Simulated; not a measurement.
Computed with an electronic-structure code (plane waves, PAW, 420 eV cutoff): PBE, scalar-relativistic, no spin polarisation, 8×8×4 k-mesh, Gaussian smearing of 0.05 eV. The datasets are the program's generated set soft_2.

A compound XSi has these computed properties.

```json
{"Space group": "Cmcm (No. 63)", "Conventional cell": "a = 4.587 Å, b = 13.464 Å, c = 6.639 Å, α = 90.00°, β = 90.00°, γ = 90.00°", "Volume": "25.62 Å³/atom", "Band gap": "zero (metallic)", "Density of states at the Fermi level": "0.90 states/(eV·atom)", "Bader charges": "X 1.12; Si -1.12 e", "f electrons (orthogonalised atomic orbitals)": "X 0.15, 0.19", "Formation energy from the elements (0 K, uncorrected)": "-0.75 eV/atom", "Bulk modulus (Birch–Murnaghan)": "63 GPa", "Pressure derivative B0′": "3.1"}
```

Sites: X on 4c, X on 4c, Si on 8f.

Which element is X?
A. Pr
B. Cs
C. Ce
D. La

D. X is La, so the compound is LaSi.

The chain of runs began from a structure of the Materials Project database, expanded in volume; all values here are this work's own. Such entries can be computed or ordered models and not known phases.

For elements this heavy, spin–orbit coupling would shift levels and gaps; it isn't included here.

Wall times with 8 atoms in the input, where recorded: PBE fixed-volume relaxation (7 runs), 38 to 48 s each; PBE single point, 67 s. They ran on 4 threads of Arm Neoverse V1. The times give a sense of scale, and aren't a controlled comparison. The hosts were shared, and the program was a development build.
